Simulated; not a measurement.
# Density of states of BP

```xyz
2
Lattice="0.0000 2.2690 2.2690 2.2690 0.0000 2.2690 2.2690 2.2690 0.0000" Properties=species:S:1:pos:R:3 pbc="T T T"
B     0.0000    0.0000    0.0000
P     3.4035    3.4035    3.4035
```

The cell is COD entry 9008835, as deposited and not checked against the literature; nothing was relaxed.

Level of theory: DFT, PBE, all-electron LAPW, scalar-relativistic.

Sampling and basis: a Γ-centred 15×15×15 k mesh, Fermi–Dirac smearing of 0.05 eV, basis error target 1 meV/atom, no spin polarisation.

States per eV and cell, averaged over 0.4 eV, from -9.0 to 2.8 eV, with energies (bin centres) from the valence-band top; empty bins are left out. The partial columns, the largest 3 alone, are projections on Löwdin-orthogonalised atomic shells (those that the program's projection atoms carry: the occupied ones and, for some elements, an empty d or f shell; other empty shells have no column), summed over atoms of an element. Weights on diffuse s and p shells depend on that basis and aren't pure angular character.

```
E (eV)  total  P 3p  B 2p  B 2s
  -8.9   0.10  0.05  0.02  0.02
  -8.5   0.39  0.20  0.08  0.09
  -8.1   1.21  0.61  0.17  0.36
  -7.7   0.72  0.34  0.13  0.18
  -7.3   0.48  0.22  0.10  0.10
  -6.9   0.37  0.17  0.08  0.07
  -6.5   0.31  0.14  0.07  0.06
  -6.1   0.52  0.26  0.17  0.05
  -5.7   0.82  0.42  0.30  0.06
  -5.3   0.72  0.36  0.27  0.06
  -4.9   0.80  0.39  0.31  0.06
  -4.5   0.88  0.44  0.35  0.05
  -4.1   1.10  0.55  0.46  0.05
  -3.7   1.10  0.55  0.47  0.04
  -3.3   1.03  0.52  0.45  0.03
  -2.9   1.00  0.50  0.45  0.03
  -2.5   0.94  0.47  0.43  0.02
  -2.1   0.90  0.44  0.42  0.02
  -1.7   0.69  0.33  0.33  0.01
  -1.3   0.43  0.20  0.21  0.01
  -0.9   0.29  0.13  0.15  0.00
  -0.5   0.18  0.08  0.09  0.00
  -0.1   0.04  0.02  0.02  0.00
   1.5   0.13  0.03  0.03  0.04
   1.9   0.30  0.07  0.08  0.07
   2.3   0.44  0.10  0.13  0.08
   2.7   0.56  0.14  0.17  0.08
```

Timing: the run behind this (2 atoms in its input) took 14 s (wall time) on one thread (processor not recorded). The program was a development build.
